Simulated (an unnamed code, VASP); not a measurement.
# Cross-check of GaAs between VASP and the unnamed code

One calculation is typed for both programs; each brings its own data sets and cutoff. How far apart do they land? The cell is taken from a series of VASP runs on this material, whose earlier steps may have relaxed, scaled or displaced it; both programs get it as it stands.

Calculated with the unnamed code; plane waves, with VASP 6.6.1 beside it; zone-centre phonons at LDA and relaxation of cell and atoms at r2SCAN.

### 1. The starting structure

It takes space group F-43m (No. 216, cubic). The conventional cell has a = 5.666 Å, b = 5.666 Å, c = 5.666 Å, α = 90.00°, β = 90.00°, γ = 90.00°. Nearest to As lie 4 Ga at 2.45 Å. Nearest to Ga lie 4 As at 2.45 Å. Farther neighbours are not listed.

### 2. VASP: zone-centre phonons, LDA

Second derivatives magnify differences that forces hide, and they need a tight electronic threshold.

Lines of VASP's logs that name or quote its potential files are left out.

INCAR

```
SYSTEM = GaAs
PREC = Accurate
ENCUT = 500
EDIFF = 1E-08
NELM = 100
ISMEAR = 0
SIGMA = 0.03
LREAL = .FALSE.
ALGO = Normal
GGA = CA
NBANDS = 15
LORBIT = 11
LWAVE = .FALSE.
LCHARG = .FALSE.
KPAR = 4
IBRION = 8
LEPSILON = .TRUE.
LPEAD = .TRUE.
ISIF = 2
```

POSCAR

```
GaAs
1.0
    0.0000000000      2.8329030948      2.8329030948
    2.8329030948      0.0000000000      2.8329030948
    2.8329030948      2.8329030948      0.0000000000
As Ga
1 1
Direct
    0.7500000000      0.7500000000      0.7500000000
    0.0000000000      0.0000000000      0.0000000000
```

KPOINTS

```
Automatic mesh
0
Gamma
14 14 14
0 0 0
```

The projector-augmented-wave data sets are As and Ga_d (LDA family, release 64).

On the command line:

```
> mpirun -np 4 vasp_std
```

Numbers of over 12 decimals in the logs are rounded to 6 here.

Log:

```text
[banner, memory and clock lines left out]
running    4 mpi-ranks, on    1 nodes
 distrk:  each k-point on    1 cores,    4 groups
 distr:  one band on    1 cores,    1 groups

 POSCAR found type information on POSCAR AsGa
 POSCAR found :  2 types and       2 ions
 LDA part: xc-table for (Slater(with rela. corr.)+CA(PZ))
 , standard interpolation
 POSCAR, INCAR and KPOINTS ok, starting setup
 FFT: planning ... GRIDC
 FFT: planning ... GRID_SOFT
 FFT: planning ... GRID
 WAVECAR not read
 entering main loop
       N       E                     dE             d eps       ncg     rms          rms(c)
DAV:   1     0.814515897327E+02    0.81452E+02   -0.88452E+03  3183   0.162E+03
DAV:   2    -0.335035808187E+01   -0.84802E+02   -0.80924E+02  3617   0.312E+02
DAV:   3    -0.975603785052E+01   -0.64057E+01   -0.63843E+01  3757   0.690E+01
DAV:   4    -0.985548187361E+01   -0.99444E-01   -0.99429E-01  3876   0.964E+00
DAV:   5    -0.985688155213E+01   -0.13997E-02   -0.13996E-02  3955   0.992E-01    0.296E+00
DAV:   6    -0.967674778848E+01    0.18013E+00   -0.22772E-01  4806   0.854E+00    0.173E+00
DAV:   7    -0.963739390983E+01    0.39354E-01   -0.61773E-02  4500   0.189E+00    0.521E-01
DAV:   8    -0.963413621221E+01    0.32577E-02   -0.86075E-03  3932   0.106E+00    0.976E-02
DAV:   9    -0.963411549438E+01    0.20718E-04   -0.68906E-04  3919   0.343E-01    0.427E-02
DAV:  10    -0.963412124658E+01   -0.57522E-05   -0.37741E-05  4826   0.614E-02    0.223E-02
DAV:  11    -0.963412613770E+01   -0.48911E-05   -0.64782E-06  3645   0.401E-02    0.210E-03
DAV:  12    -0.963412603470E+01    0.10300E-06   -0.43406E-07  4407   0.930E-03    0.176E-03
DAV:  13    -0.963412603545E+01   -0.74533E-09   -0.69779E-08  3911   0.202E-03
   1 F= -.96341260E+01 E0= -.96341260E+01  d E =-.522544E-14
 Linear response reoptimize wavefunctions to high precision
DAV:   1    -0.963412603570E+01   -0.25375E-09   -0.10826E-09  3100   0.272E-04
DAV:   2    -0.963412603572E+01   -0.15007E-10   -0.98932E-11  2365   0.103E-04
 Linear response to external field (no local field effect), progress :
  Direction:   1
       N       E                     dE             d eps       ncg     rms          rms(c)
RMM:   1    -0.195758303434E+00   -0.19576E+00    0.78222E+00  2079   0.900E+00
RMM:   2    -0.215563778509E+01   -0.19599E+01    0.68781E-03  2773   0.198E+00
RMM:   3    -0.217257952384E+01   -0.16942E-01   -0.34427E-02  3304   0.600E-01
RMM:   4    -0.217304412604E+01   -0.46460E-03   -0.10987E-03  3277   0.137E-01
RMM:   5    -0.217305326350E+01   -0.91375E-05   -0.69601E-05  3218   0.408E-02
RMM:   6    -0.217305433557E+01   -0.10721E-05   -0.87734E-06  3304   0.134E-02
RMM:   7    -0.217305456923E+01   -0.23366E-06   -0.14631E-06  3241   0.426E-03
RMM:   8    -0.217305448646E+01    0.82777E-07   -0.49835E-09  3120   0.147E-03
RMM:   9    -0.217305450482E+01   -0.18360E-07   -0.11075E-07  2706   0.498E-04
RMM:  10    -0.217305449333E+01    0.11484E-07    0.10320E-08  2418   0.192E-04
RMM:  11    -0.217305449533E+01   -0.19916E-08   -0.87032E-09  1364   0.844E-05
 change of polarisation eV/A/(eV/A) component  1 :     4.346     2.549     0.520
 dielectric tensor                  component  1 :    18.296    10.146     2.068
 Linear response to external field (no local field effect), progress :
  Direction:   2
       N       E                     dE             d eps       ncg     rms          rms(c)
RMM:   1    -0.224058151382E+00   -0.22406E+00    0.84393E+00  2088   0.912E+00
RMM:   2    -0.237250176873E+01   -0.21484E+01   -0.30672E-02  2801   0.202E+00
RMM:   3    -0.238732150279E+01   -0.14820E-01   -0.35969E-02  3306   0.600E-01
RMM:   4    -0.238773298693E+01   -0.41148E-03   -0.88274E-04  3267   0.123E-01
RMM:   5    -0.238774211917E+01   -0.91322E-05   -0.60335E-05  3223   0.370E-02
RMM:   6    -0.238774260625E+01   -0.48708E-06   -0.53611E-06  3307   0.118E-02
RMM:   7    -0.238774289876E+01   -0.29251E-06   -0.11636E-06  3220   0.374E-03
RMM:   8    -0.238774281105E+01    0.87709E-07    0.14242E-07  3132   0.130E-03
RMM:   9    -0.238774283720E+01   -0.26147E-07   -0.62392E-08  2701   0.442E-04
RMM:  10    -0.238774282919E+01    0.80102E-08    0.21457E-08  2357   0.171E-04
 change of polarisation eV/A/(eV/A) component  2 :     2.549     4.775    -0.813
 dielectric tensor                  component  2 :    10.144    20.005    -3.237
 Linear response to external field (no local field effect), progress :
  Direction:   3
       N       E                     dE             d eps       ncg     rms          rms(c)
RMM:   1    -0.165587323952E+00   -0.16559E+00    0.24142E+00  2154   0.624E+00
RMM:   2    -0.978863272338E+00   -0.81328E+00   -0.65596E-02  2862   0.149E+00
RMM:   3    -0.982894233103E+00   -0.40310E-02   -0.12337E-02  3225   0.410E-01
RMM:   4    -0.983091174636E+00   -0.19694E-03   -0.45512E-04  3257   0.980E-02
RMM:   5    -0.983094123753E+00   -0.29491E-05   -0.26451E-05  3244   0.285E-02
RMM:   6    -0.983094979040E+00   -0.85529E-06   -0.34736E-06  3275   0.891E-03
RMM:   7    -0.983094968322E+00    0.10718E-07   -0.25881E-07  3137   0.296E-03
RMM:   8    -0.983094969996E+00   -0.16744E-08   -0.44263E-08  2916   0.104E-03
 change of polarisation eV/A/(eV/A) component  3 :     0.522    -0.814     1.966
 dielectric tensor                  component  3 :     2.077    -3.238     8.825
[...]
RMM:  10    -0.184806025788E+01    0.16205E-04   -0.10698E-06 26775   0.121E-03    0.678E-05
RMM:  11    -0.184805855473E+01    0.17031E-05    0.20955E-07 26801   0.494E-04    0.250E-05
RMM:  12    -0.184805819319E+01    0.36154E-06   -0.20331E-07 20426   0.197E-04    0.783E-06
 change of polarisation eV/A/(eV/A) component  1 :     3.501     0.959     0.528
 dielectric tensor                  component  1 :    14.932     3.818     2.100
 Linear response to external field, progress :
  Direction:   2
       N       E                     dE             d eps       ncg     rms          rms(c)
RMM:   1    -0.195761595462E+00   -0.19576E+00    0.62187E+00  8668   0.812E+00
RMM:   2    -0.183520249061E+01   -0.16394E+01   -0.27797E-02 11497   0.184E+00    0.170E+00
RMM:   3    -0.179465523323E+01    0.40547E-01   -0.37721E-02 25552   0.110E+00    0.997E-01
RMM:   4    -0.184059416815E+01   -0.45939E-01   -0.42375E-02 28825   0.121E+00    0.118E-01
RMM:   5    -0.184246870667E+01   -0.18745E-02   -0.18692E-03 24131   0.293E-01    0.363E-02
RMM:   6    -0.184785742281E+01   -0.53887E-02   -0.22856E-04 26374   0.102E-01    0.184E-02
RMM:   7    -0.184776833724E+01    0.89086E-04   -0.32430E-05 25122   0.352E-02    0.222E-03
RMM:   8    -0.184811064691E+01   -0.34231E-03   -0.84742E-06 27021   0.110E-02    0.728E-04
RMM:   9    -0.184807945174E+01    0.31195E-04    0.10373E-06 26791   0.375E-03    0.331E-04
RMM:  10    -0.184806275603E+01    0.16696E-04   -0.14010E-06 26766   0.121E-03    0.670E-05
RMM:  11    -0.184806064956E+01    0.21065E-05    0.38410E-07 26791   0.499E-04    0.269E-05
RMM:  12    -0.184806043294E+01    0.21662E-06   -0.21486E-07 20772   0.200E-04    0.915E-06
 change of polarisation eV/A/(eV/A) component  2 :     0.837     3.501     0.507
 dielectric tensor                  component  2 :     3.330    14.932     2.017
 Linear response to external field, progress :
  Direction:   3
       N       E                     dE             d eps       ncg     rms          rms(c)
RMM:   1    -0.195778838384E+00   -0.19578E+00    0.62185E+00  8668   0.812E+00
RMM:   2    -0.183522211546E+01   -0.16394E+01   -0.28071E-02 11502   0.184E+00    0.170E+00
RMM:   3    -0.179464957861E+01    0.40573E-01   -0.37511E-02 25539   0.110E+00    0.997E-01
RMM:   4    -0.184057215035E+01   -0.45923E-01   -0.42385E-02 28836   0.121E+00    0.118E-01
RMM:   5    -0.184249502491E+01   -0.19229E-02   -0.18605E-03 24122   0.293E-01    0.361E-02
RMM:   6    -0.184786095161E+01   -0.53659E-02   -0.23394E-04 26366   0.102E-01    0.185E-02
RMM:   7    -0.184776968996E+01    0.91262E-04   -0.33584E-05 25133   0.353E-02    0.224E-03
RMM:   8    -0.184811144664E+01   -0.34176E-03   -0.87783E-06 27031   0.111E-02    0.731E-04
RMM:   9    -0.184807888417E+01    0.32562E-04    0.95776E-07 26799   0.376E-03    0.331E-04
RMM:  10    -0.184806322200E+01    0.15662E-04   -0.14526E-06 26769   0.121E-03    0.681E-05
RMM:  11    -0.184806120916E+01    0.20128E-05    0.30269E-07 26829   0.498E-04    0.257E-05
RMM:  12    -0.184806053099E+01    0.67817E-06   -0.22155E-07 20577   0.199E-04    0.873E-06
 change of polarisation eV/A/(eV/A) component  3 :     0.708     0.779     3.501
 dielectric tensor                  component  3 :     2.816     3.100    14.932
 Linear response DOF=           2
 Linear response progress:
  Degree of freedom:   1/  2
       N       E                     dE             d eps       ncg     rms          rms(c)
RMM:   1    -0.451567287386E-01   -0.45157E-01    0.61628E-02 28727   0.149E+00
RMM:   2    -0.444443394227E-01    0.71239E-03   -0.41741E-03 22912   0.391E-01    0.808E-02
RMM:   3    -0.443851189245E-01    0.59220E-04   -0.38302E-04 25902   0.125E-01    0.445E-02
RMM:   4    -0.445283720135E-01   -0.14325E-03   -0.80950E-05 25383   0.550E-02    0.389E-03
RMM:   5    -0.445293109763E-01   -0.93896E-06   -0.80571E-06 26625   0.169E-02    0.226E-03
RMM:   6    -0.445174319046E-01    0.11879E-04   -0.55219E-07 25403   0.515E-03    0.581E-04
RMM:   7    -0.445174761583E-01   -0.44254E-07    0.10537E-08 26361   0.188E-03    0.297E-04
RMM:   8    -0.445163836594E-01    0.10925E-05    0.28733E-08 25463   0.736E-04    0.423E-05
RMM:   9    -0.445163074065E-01    0.76253E-07   -0.82493E-09 27018   0.262E-04    0.145E-05
RMM:  10    -0.445162070733E-01    0.10033E-06   -0.53872E-09 25789   0.101E-04    0.484E-06
RMM:  11    -0.445162027820E-01    0.42913E-08   -0.38631E-09 25728   0.455E-05    0.150E-06
 first order change of Fermi-energy   0.16958E+00
 force on displaced ion       1 direction 1 :  -8.947   0.000   0.000
 Born effective charge ion    1 direction 1 :  -2.108   0.000   0.000
 Linear response progress:
  Degree of freedom:   2/  2
       N       E                     dE             d eps       ncg     rms          rms(c)
RMM:   1    -0.167136904209E+00   -0.16714E+00    0.10010E-01 16217   0.844E+00
RMM:   2    -0.165519656415E+00    0.16172E-02   -0.25591E-02 24540   0.136E+00    0.434E-02
RMM:   3    -0.165746569324E+00   -0.22691E-03   -0.37520E-03 25604   0.412E-01    0.271E-02
RMM:   4    -0.165586347451E+00    0.16022E-03   -0.16380E-03 27195   0.183E-01    0.989E-03
RMM:   5    -0.165582433751E+00    0.39137E-05   -0.64231E-05 26477   0.422E-02    0.371E-03
RMM:   6    -0.165579675612E+00    0.27581E-05   -0.13066E-05 26476   0.155E-02    0.583E-04
RMM:   7    -0.165574573655E+00    0.51020E-05   -0.26397E-06 26309   0.652E-03    0.304E-04
RMM:   8    -0.165576065501E+00   -0.14918E-05   -0.46037E-06 26513   0.277E-03    0.102E-04
RMM:   9    -0.165576609083E+00   -0.54358E-06   -0.21119E-06 26368   0.123E-03    0.341E-05
RMM:  10    -0.165576590883E+00    0.18201E-07   -0.73226E-07 26983   0.569E-04    0.237E-05
RMM:  11    -0.165576745671E+00   -0.15479E-06   -0.66515E-07 26310   0.271E-04    0.954E-06
RMM:  12    -0.165576641897E+00    0.10377E-06   -0.17750E-07 26817   0.144E-04    0.232E-06
RMM:  13    -0.165576709774E+00   -0.67876E-07   -0.23183E-07 27032   0.836E-05    0.993E-07
RMM:  14    -0.165576641952E+00    0.67822E-07   -0.89117E-08 26817   0.556E-05    0.337E-07
RMM:  15    -0.165576664710E+00   -0.22758E-07   -0.65784E-08 20906   0.417E-05    0.314E-07
RMM:  16    -0.165576646620E+00    0.18090E-07   -0.61786E-08 17871   0.354E-05    0.794E-08
 first order change of Fermi-energy  -0.18524E+00
 force on displaced ion       2 direction 1 :  -8.885   0.000   0.000
 Born effective charge ion    2 direction 1 :   2.106   0.000   0.000
 Born effective charges drift removed
 Linear response finished
```

Hardware: 4 MPI ranks of Intel Xeon 6975P-C (Granite Rapids), shared host.

From OUTCAR (step 2):

```text
ion  position               nearest neighbor table
   1  0.750  0.750  0.750-   2 2.45   2 2.45   2 2.45   2 2.45
   2  0.000  0.000  0.000-   1 2.45   1 2.45   1 2.45   1 2.45

  LATTYP: Found a face centered cubic cell.
 ALAT       =     5.6658061896

 Subroutine GETGRP returns: Found 24 space group operations
 (whereof 24 operations were pure point group operations)

The static configuration has the point symmetry T_d .

 Found    104 irreducible k-points:

   k-points           NKPTS =    104   k-points in BZ     NKDIM =    104   number of bands    NBANDS=     15

   dimension x,y,z NGX =    30 NGY =   30 NGZ =   30
   dimension x,y,z NGXF=    60 NGYF=   60 NGZF=   60

   ENCUT  =  500.0 eV  36.75 Ry    6.06 a.u.   7.30  7.30  7.30*2*pi/ulx,y,z

   NELECT =      18.0000    total number of electrons

 k-points in reciprocal lattice and weights: Automatic mesh
   0.00000000  0.00000000  0.00000000       0.000
   0.07142857  0.00000000  0.00000000       0.003
   0.14285714  0.00000000  0.00000000       0.003
   0.21428571  0.00000000  0.00000000       0.003
   0.28571429  0.00000000  0.00000000       0.003
   0.35714286  0.00000000  0.00000000       0.003
   0.42857143  0.00000000  0.00000000       0.003
   0.50000000  0.00000000  0.00000000       0.001
   0.07142857  0.07142857  0.00000000       0.002
[...]
-0.28571429  0.42857143  0.21428571       0.009
  -0.28571429  0.50000000  0.21428571       0.004

 average (electrostatic) potential at core
       1 -53.8457       2 -67.5701

  Total       -0.5720556     -0.5720556     -0.5720556      0.0000000      0.0000000      0.0000000
  in kB      -20.1568978    -20.1568978    -20.1568978      0.0000000      0.0000000      0.0000000
  external PRESSURE =     -20.1568978 kB  Pullay stress =       0.0000000 kB

  energy-cutoff  :      500.00
  volume of cell :       45.47
      direct lattice vectors                 reciprocal lattice vectors
     0.000000000  2.832903095  2.832903095    -0.176497389  0.176497389  0.176497389
     2.832903095  0.000000000  2.832903095     0.176497389 -0.176497389  0.176497389
     2.832903095  2.832903095  0.000000000     0.176497389  0.176497389 -0.176497389

 POSITION                                       TOTAL-FORCE (eV/Angst)
 -----------------------------------------------------------------------------------
      4.24935      4.24935      4.24935         0.000000      0.000000     -0.000000
      0.00000      0.00000      0.00000        -0.000000     -0.000000      0.000000
 -----------------------------------------------------------------------------------
    total drift:                                0.000000      0.000000      0.000000

 MACROSCOPIC STATIC DIELECTRIC TENSOR (including local field effects in DFT)
 ------------------------------------------------------
          14.931603     0.000000     0.000000
           0.000000    14.931603     0.000000
           0.000000     0.000000    14.931603
 ------------------------------------------------------

 PIEZOELECTRIC TENSOR (including local field effects)  for field in x, y, z        (C/m^2)
          XX          YY          ZZ          XY          YZ          ZX
  --------------------------------------------------------------------------------
  x     0.00000    -0.00000     0.00000     0.00000     0.82224    -0.00000
  y    -0.00000     0.00000    -0.00000    -0.00000     0.00000     0.82224
  z    -0.00000    -0.00000     0.00000     0.82224    -0.00000     0.00000

 BORN EFFECTIVE CHARGES (including local field effects) (in |e|, cummulative output)
 ---------------------------------------------------------------------------------
 ion    1
    1    -2.11191     0.00000    -0.00000
    2    -0.00000    -2.11191     0.00000
    3    -0.00000     0.00000    -2.11191
 ion    2
    1     2.11191    -0.00000     0.00000
    2     0.00000     2.11191    -0.00000
    3     0.00000    -0.00000     2.11191

 Eigenvectors and eigenvalues of the dynamical matrix
 ----------------------------------------------------

   1 f  =    7.767264 THz    48.803157 2PiTHz  259.088028 cm-1    32.122807 meV
             X         Y         Z           dx          dy          dz
      4.249355  4.249355  4.249355    -0.674719    0.168835    0.000000
      0.000000  0.000000  0.000000     0.697014   -0.174414    0.000000

   2 f  =    7.767264 THz    48.803157 2PiTHz  259.088028 cm-1    32.122807 meV
             X         Y         Z           dx          dy          dz
      4.249355  4.249355  4.249355     0.168835    0.674719    0.000000
      0.000000  0.000000  0.000000    -0.174414   -0.697014    0.000000

   3 f  =    7.767264 THz    48.803157 2PiTHz  259.088028 cm-1    32.122807 meV
             X         Y         Z           dx          dy          dz
      4.249355  4.249355  4.249355     0.000000    0.000000   -0.695522
      0.000000  0.000000  0.000000     0.000000    0.000000    0.718505

   4 f/i=    0.013390 THz     0.084131 2PiTHz    0.446635 cm-1     0.055376 meV
             X         Y         Z           dx          dy          dz
      4.249355  4.249355  4.249355     0.698228   -0.169490    0.000000
      0.000000  0.000000  0.000000     0.675894   -0.164069    0.000000

   5 f/i=    0.013390 THz     0.084131 2PiTHz    0.446635 cm-1     0.055376 meV
             X         Y         Z           dx          dy          dz
      4.249355  4.249355  4.249355     0.169490    0.698228   -0.000000
      0.000000  0.000000  0.000000     0.164069    0.675894    0.000000

   6 f/i=    0.013390 THz     0.084131 2PiTHz    0.446635 cm-1     0.055376 meV
             X         Y         Z           dx          dy          dz
      4.249355  4.249355  4.249355     0.000000    0.000000    0.718505
      0.000000  0.000000  0.000000     0.000000    0.000000    0.695522

 MACROSCOPIC STATIC DIELECTRIC TENSOR IONIC CONTRIBUTION
 ------------------------------------------------------
           1.990770    -0.000000    -0.000000
          -0.000000     1.990770     0.000000
          -0.000000     0.000000     1.990770
 ------------------------------------------------------

 ELASTIC MODULI CONTR FROM IONIC RELAXATION (kBar)
 Direction    XX          YY          ZZ          XY          YZ          ZX
 --------------------------------------------------------------------------------
 XX          -0.0000     -0.0000     -0.0000      0.0000      0.0000      0.0000
 YY          -0.0000     -0.0000     -0.0000      0.0000      0.0000      0.0000
 ZZ          -0.0000     -0.0000     -0.0000      0.0000      0.0000      0.0000
 XY           0.0000      0.0000      0.0000   -151.6980      0.0000     -0.0000
 YZ           0.0000      0.0000      0.0000      0.0000   -151.6980      0.0000
 ZX           0.0000      0.0000      0.0000     -0.0000      0.0000   -151.6980
 --------------------------------------------------------------------------------

 PIEZOELECTRIC TENSOR IONIC CONTR  for field in x, y, z        (C/m^2)
          XX          YY          ZZ          XY          YZ          ZX
  --------------------------------------------------------------------------------
  x     0.00000     0.00000     0.00000     0.00000    -0.51710     0.00000
  y     0.00000     0.00000     0.00000    -0.00000     0.00000    -0.51710
  z     0.00000     0.00000     0.00000    -0.51710     0.00000    -0.00000
```

(Continued in part 2 of 2.)

[Lines on the potential files, build, host, timing and source positions are cut from VASP's logs without a mark.]

[Logs are printed without paths, hosts, clocks, repeated set-up lines and the standing remarks that a program may print on its own settings, such as how far it seeks lower states.]

[Hosts, paths, dates, database ids (printed as entryN), source tags and the programs' standing remarks are cut or masked in the printed files.]
